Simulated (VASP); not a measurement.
# SnS (Fm-3m) in VASP: single point with r2SCAN

Aim: the single point of SnS with r2SCAN.

Program: VASP 6.6.1. These are calculated values, not measurements. Logs are shortened: lines on timing, memory, paths and dates and some standing lists are left out, and cuts for length are marked.

## (1) Starting point

It takes space group Fm-3m (No. 225, cubic). The conventional cell has a = 5.723 Å, b = 5.723 Å, c = 5.723 Å, α = 90.00°, β = 90.00°, γ = 90.00°. Around S (site symmetry m-3m) lie 6 Sn at 2.86 Å. Around Sn (site symmetry m-3m) lie 6 S at 2.86 Å.

Measurements of this composition are mostly on another form, of space group No. 62.

## (2) Single point, r2SCAN

The input, POSCAR:

```
SnS
1.0
    0.0000000000      2.8614509200      2.8614509200
    2.8614509200      0.0000000000      2.8614509200
    2.8614509200      2.8614509200      0.0000000000
S Sn
1 1
Direct
    0.0000000000      0.0000000000      0.0000000000
    0.5000000000      0.5000000000      0.5000000000
```

The input, INCAR.step1:

```
SYSTEM = SnS
ALGO = Normal ; EDIFF = 1E-4
ENCUT = 520 ; GGA = PE
ISMEAR = -5 ; LASPH = .True.
LCHARG = .False. ; LREAL = .False.
LWAVE = .True. ; NBANDS = 17
NELM = 60 ; PREC = Accurate
SIGMA = 0.1
```

The input, INCAR.step2:

```
SYSTEM = SnS
ALGO = Normal ; EDIFF = 1E-6
ENCUT = 520 ; ISIF = 2
ISMEAR = -1 ; ISTART = 1
LASPH = .True. ; LCHARG = .False.
LMIXTAU = .True. ; LORBIT = 11
LREAL = .False. ; LWAVE = .False.
METAGGA = R2SCAN ; NBANDS = 17
NELM = 60 ; PREC = Accurate
SIGMA = 0.1
```

The input, KPOINTS:

```
k-points
0
Gamma
  8 8 8
  0 0 0
```

Potentials or basis: VASP PAW PBE potentials, release 64 (S, Sn_d).

Launch:

```bash
$ cat potpaw_PBE.64/S/POTCAR potpaw_PBE.64/Sn_d/POTCAR > POTCAR
$ cp INCAR.step1 INCAR
$ mpirun -np 1 vasp_std > vasp.out
$ cp INCAR.step2 INCAR
$ mpirun -np 1 vasp_std > vasp.out
```

OUTCAR:

```text
SYSTEM = SnS
   EDIFF = 1E-6
   ENCUT = 520
   ISIF = 2
   ISMEAR = -1
   ISTART = 1
   LASPH = .True.
   LORBIT = 11
   LREAL = .False.
   METAGGA = R2SCAN
   NELM = 60
   PREC = Accurate

 ion  position               nearest neighbor table
   1  0.000  0.000  0.000-   2 2.86   2 2.86   2 2.86   2 2.86   2 2.86   2 2.86
   2  0.500  0.500  0.500-   1 2.86   1 2.86   1 2.86   1 2.86   1 2.86   1 2.86

  LATTYP: Found a face centered cubic cell.
 ALAT       =     5.7229018400

  Lattice vectors:

 A1 = (   0.0000000000,   2.8614509200,   2.8614509200)
 A2 = (   2.8614509200,   0.0000000000,   2.8614509200)
 A3 = (   2.8614509200,   2.8614509200,   0.0000000000)

Analysis of symmetry for initial positions (statically):
=====================================================================
 Subroutine PRICEL returns:
 Original cell was already a primitive cell.

 Routine SETGRP: Setting up the symmetry group for a
 face centered cubic supercell.

 Subroutine GETGRP returns: Found 48 space group operations
 (whereof 48 operations were pure point group operations)
 out of a pool of 48 trial point group operations.

The static configuration has the point symmetry O_h .

Analysis of symmetry for dynamics (positions and initial velocities):
=====================================================================
 Subroutine PRICEL returns:
 Original cell was already a primitive cell.

 Routine SETGRP: Setting up the symmetry group for a
 face centered cubic supercell.

 Subroutine GETGRP returns: Found 48 space group operations
 (whereof 48 operations were pure point group operations)
 out of a pool of 48 trial point group operations.

The dynamic configuration has the point symmetry O_h .

 Subroutine INISYM returns: Found 48 space group operations
 (whereof 48 operations are pure point group operations),
 and found     1 'primitive' translations

----------------------------------------------------------------------------------------

                                     Primitive cell

  volume of cell :      46.8586

  direct lattice vectors                    reciprocal lattice vectors
     0.000000000  2.861450920  2.861450920    -0.174736528  0.174736528  0.174736528
     2.861450920  0.000000000  2.861450920     0.174736528 -0.174736528  0.174736528
     2.861450920  2.861450920  0.000000000     0.174736528  0.174736528 -0.174736528

  length of vectors
     4.046702699  4.046702699  4.046702699     0.302652545  0.302652545  0.302652545

  position of ions in fractional coordinates (direct lattice)
     0.000000000  0.000000000  0.000000000
     0.500000000  0.500000000  0.500000000

  ion indices of the primitive-cell ions
   primitive index   ion index
                 1           1
                 2           2

----------------------------------------------------------------------------------------

 KPOINTS: k-points

Automatic generation of k-mesh.
 Grid dimensions read from file:
 generate k-points for:    8    8    8

 Generating k-lattice:

  Cartesian coordinates                     Fractional coordinates (reciprocal lattice)
    -0.021842066  0.021842066  0.021842066     0.125000000  0.000000000  0.000000000
     0.021842066 -0.021842066  0.021842066     0.000000000  0.125000000  0.000000000
     0.021842066  0.021842066 -0.021842066     0.000000000  0.000000000  0.125000000

  Length of vectors
     0.037831568  0.037831568  0.037831568

  Shift w.r.t. Gamma in fractional coordinates (k-lattice)
     0.000000000  0.000000000  0.000000000

 Subroutine IBZKPT returns following result:
 ===========================================

 Found     29 irreducible k-points:

 Following reciprocal coordinates:
            Coordinates               Weight
  0.000000  0.000000  0.000000      1.000000
  0.125000  0.000000  0.000000      8.000000
  0.250000  0.000000  0.000000      8.000000
  0.375000  0.000000  0.000000      8.000000
  0.500000  0.000000  0.000000      4.000000
  0.125000  0.125000  0.000000      6.000000
[... 16 lines left out ...]
  0.500000  0.250000  0.125000     48.000000
 -0.375000  0.250000  0.125000     24.000000
 [... further k-points ...]
   k-points           NKPTS =     29   k-points in BZ     NKDIM =     29   number of bands    NBANDS=     17
   number of dos      NEDOS =    301   number of ions     NIONS =      2
   total plane-waves  NPLWV =  27000
   dimension x,y,z NGX =    30 NGY =   30 NGZ =   30
   dimension x,y,z NGXF=    60 NGYF=   60 NGZF=   60
   ions per type =               1   1
   NGX,Y,Z   is equivalent  to a cutoff of  12.32, 12.32, 12.32 a.u.
   NGXF,Y,Z  is equivalent  to a cutoff of  24.65, 24.65, 24.65 a.u.
 SYSTEM =  SnS
   PREC   = accura    normal or accurate (medium, high low for compatibility)
   ISTART =      1    job   : 0-new  1-cont  2-samecut
   ICHARG =      0    charge: 1-file 2-atom 10-const
   ISPIN  =      1    spin polarized calculation?
   LNONCOLLINEAR =      F non collinear calculations
   LSORBIT =      F    spin-orbit coupling
   LASPH  =      T    aspherical Exc in radial PAW
   ENCUT  =  520.0 eV  38.22 Ry    6.18 a.u.   7.52  7.52  7.52*2*pi/ulx,y,z
   NELM   =     60;   NELMIN=  2; NELMDL=  0     # of ELM steps
   EDIFF  = 0.1E-05   stopping-criterion for ELM
   LREAL  =      F    real-space projection
   EDIFFG = 0.1E-04   stopping-criterion for IOM
   NSW    =      0    number of steps for IOM
   IBRION =     -1    ionic relax: 0-MD 1-quasi-New 2-CG
   NFREE  =      0    steps in history (QN), initial steepest desc. (CG)
   ISIF   =      2    stress and relaxation
   ISYM   =      2    0-nonsym 1-usesym 2-fastsym
   POTIM  = 0.5000    time-step for ionic-motion
   TEBEG  =    0.0;   TEEND  =   0.0 temperature during run
   PSTRESS=    0.0 pullay stress
   NELECT =      20.0000    total number of electrons
   NUPDOWN=      -1.0000    fix difference up-down
   EMIN   =  10.00;   EMAX   =-10.00  energy-range for DOS
   EFERMI =   0.00;   METHOD = LEGACY
   ISMEAR =    -1;   SIGMA  =   0.10  broadening in eV -4-tet -1-fermi 0-gaus
   EFERMI_NEDOS =   21; number of points for ismear=-14 and -15
   IALGO  =     38    algorithm
   IMIX   =      4    mixing-type and parameters
     AMIX     =   0.40;   BMIX     =  1.00
     AMIX_MAG =   1.60;   BMIX_MAG =  1.00
  volume/ion in A,a.u.               =      23.43       158.11
  Fermi-wavevector in a.u.,A,eV,Ry     =   1.232599  2.329275 20.671340  1.519301
  Thomas-Fermi vector in A             =   2.367363
   LORBIT       =     11    0 simple, 1 ext, 2 COOP (PROOUT), +10 PAW based schemes
   METAGGA = R2SCAN    functional components
   LHFCALC =     F    Hartree Fock is set to
   AEXX    =    0.0000 exact exchange contribution
   IVDW    =     0    specifies the selected vdW correction
   LEPSILON=     F    determine dielectric tensor
   LRPA    =     F    only Hartree local field effects (RPA)
 non-spin polarized calculation
  energy-cutoff  :      520.00
  volume of cell :       46.86
 maximum number of plane-waves:      1283
   NGX = 15   NGY = 15   NGZ = 15

 number of electron      19.9999991 magnetization

 Free energy of the ion-electron system (eV)
  ---------------------------------------------------
  ext. energy  EPLUGINS =         0.00000000
  ---------------------------------------------------
  free energy    TOTEN  =       -33.51787449 eV

  energy without entropy =      -33.51630202  energy(sigma->0) =      -33.51708825

 E-fermi :   7.4903     XC(G=0): -10.6561

 val. band max:        7.2415974407   @ k =   0.5000   0.0000   0.0000
 cond. band min:       7.9090403734   @ k =  -0.3750   0.1250   0.0000
 fundamental gap:      0.6674429327
 Fermi energy:         7.4903145049

 k-point     1 :       0.0000    0.0000    0.0000
  band No.  band energies     occupation
      1     -15.3112      2.00000
      2     -15.3112      2.00000
      3     -15.3112      2.00000
      4     -15.3098      2.00000
      5     -15.3098      2.00000
      6      -8.0011      2.00000
[... 9 lines left out ...]
     16      13.2980      0.00000
     17      15.6053      0.00000

 k-point     2 :       0.1250    0.0000    0.0000
  band No.  band energies     occupation
      1     -15.3123      2.00000
      2     -15.3123      2.00000
      3     -15.3107      2.00000
      4     -15.3075      2.00000
      5     -15.3074      2.00000
      6      -7.8629      2.00000
[... 9 lines left out ...]
     16      13.7406      0.00000
     17      16.9086      0.00000

 k-point     3 :       0.2500    0.0000    0.0000
  band No.  band energies     occupation
      1     -15.3176      2.00000
      2     -15.3175      2.00000
      3     -15.3093      2.00000
      4     -15.2991      2.00000
      5     -15.2991      2.00000
      6      -7.4850      2.00000
[... 9 lines left out ...]
     16      14.7654      0.00000
     17      19.3944      0.00000

 k-point     4 :       0.3750    0.0000    0.0000
  band No.  band energies     occupation
      1     -15.3229      2.00000
      2     -15.3228      2.00000
      3     -15.3081      2.00000
      4     -15.2907      2.00000
      5     -15.2906      2.00000
      6      -7.0129      2.00000
[... 9 lines left out ...]
     16      16.2969      0.00000
     17      19.7249      0.00000
[... 343 lines left out ...]
      1     -15.3292      2.00000
      2     -15.3125      2.00000
      3     -15.3110      2.00000
      4     -15.2960      2.00000
      5     -15.2925      2.00000
      6      -7.1724      2.00000
[... 9 lines left out ...]
     16      17.1365      0.00000
     17      17.5899      0.00000

 k-point    23 :       0.5000    0.2500    0.1250
  band No.  band energies     occupation
      1     -15.3345      2.00000
      2     -15.3145      2.00000
      3     -15.3075      2.00000
      4     -15.2930      2.00000
      5     -15.2883      2.00000
      6      -6.7609      2.00000
[... 9 lines left out ...]
     16      17.7218      0.00000
     17      19.0869      0.00000

 k-point    24 :      -0.3750    0.2500    0.1250
  band No.  band energies     occupation
      1     -15.3364      2.00000
      2     -15.3163      2.00000
      3     -15.3025      2.00000
      4     -15.2954      2.00000
      5     -15.2857      2.00000
      6      -6.5604      2.00000
[... 9 lines left out ...]
     16      18.4840      0.00000
     17      18.9397      0.00000

 [... further k-points ...]

------------------------ aborting loop because EDIFF is reached ----------------------------------------

  FORCE on cell =-STRESS in cart. coord.  units (eV):
  Direction    XX          YY          ZZ          XY          YZ          ZX
  --------------------------------------------------------------------------------------
  -------------------------------------------------------------------------------------
  Total        0.8134305      0.8134305      0.8134305     -0.0000000     -0.0000000      0.0000000
  in kB       27.8126359     27.8126359     27.8126359     -0.0000000     -0.0000000      0.0000000
  external PRESSURE =      27.8126359 kB  Pullay stress =       0.0000000 kB

 VOLUME and BASIS-vectors are now :
 -----------------------------------------------------------------------------
  energy-cutoff  :      520.00
  volume of cell :       46.86
      direct lattice vectors                 reciprocal lattice vectors
     0.000000000  2.861450920  2.861450920    -0.174736528  0.174736528  0.174736528
     2.861450920  0.000000000  2.861450920     0.174736528 -0.174736528  0.174736528
     2.861450920  2.861450920  0.000000000     0.174736528  0.174736528 -0.174736528

 POSITION                                       TOTAL-FORCE (eV/Angst)
 -----------------------------------------------------------------------------------
      0.00000      0.00000      0.00000        -0.000000      0.000000      0.000000
      2.86145      2.86145      2.86145         0.000000     -0.000000     -0.000000
 -----------------------------------------------------------------------------------
    total drift:                                0.000000      0.000000      0.000000

  FREE ENERGIE OF THE ION-ELECTRON SYSTEM (eV)
  ---------------------------------------------------
  free  energy   TOTEN  =       -33.5178744851 eV

  energy  without entropy=      -33.5163020169  energy(sigma->0) =      -33.51708825

 total charge

# of ion       s       p       d       tot
------------------------------------------
    1        1.350   2.340   0.000   3.690
    2        1.380   0.681  10.005  12.067
--------------------------------------------------
tot          2.731   3.021  10.005  15.758
```

Wall time 80 s (1 thread of Intel Xeon Platinum 8488C (Sapphire Rapids), shared host); peak memory 0.17 GiB.

What came out:

* Free energy: -33.5179 eV
* Pressure: 2.8 GPa
* Band gap on the k mesh: 0.67 eV, indirect (least direct gap 0.75 eV)
* Valence electrons inside the program's atomic spheres: S 3.69; Sn 12.07

Caveat: the PAW data sets were made with another functional, which shifts forces and pressure a little; spin-orbit coupling is left out, which moves the levels of the heavy elements.
